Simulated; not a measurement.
Runs of the program on Cu3N. The structure is cubic, space group Pm-3m (No. 221). The conventional cell has a = 3.807 Å, b = 3.807 Å, c = 3.807 Å, α = 90.00°, β = 90.00°, γ = 90.00°. Around Cu (site symmetry 4/mmm) lie 2 N at 1.90 Å. Around N (site symmetry m-3m) lie 6 Cu at 1.90 Å.

```csv
cell,target pressure (GPa),gap on the mesh (eV),pressure (GPa)
relaxed to 5 GPa,5,1.44,5.0
relaxed to 2 GPa,2,(a),2.0
relaxed to 20 GPa,20,1.36,20.0
relaxed,-,1.33,0.0
relaxed to 10 GPa,10,1.41,10.0
relaxed to 30 GPa,30,1.33,30.0
```

Alike in all rows: task relaxation of cell and atoms; level PBE; potentials or basis built-in PAW; no spin polarisation; k mesh 5 × 5 × 5; cutoff (eV) 420; smearing fermi-dirac 0.05 eV.

Fill in the values left out.

(a) 1.39.

Caveats: odd divisions of the mesh miss points on the zone boundary, where band edges often lie, so the gap on the mesh can be too wide; the plane-wave basis is chosen anew once the cell has moved, so the energies of steps on either side of that aren't comparable.

A k mesh can miss the band edges.

Time and hardware: 6 timed runs behind this (PBE cell relaxation; inputs of 4 atoms) took 6 to 10 s of wall time each (median 8.1 s), on 2 threads of Intel Xeon Platinum 8259CL (Skylake/Cascade Lake). The hosts were shared, and the program was a development build.
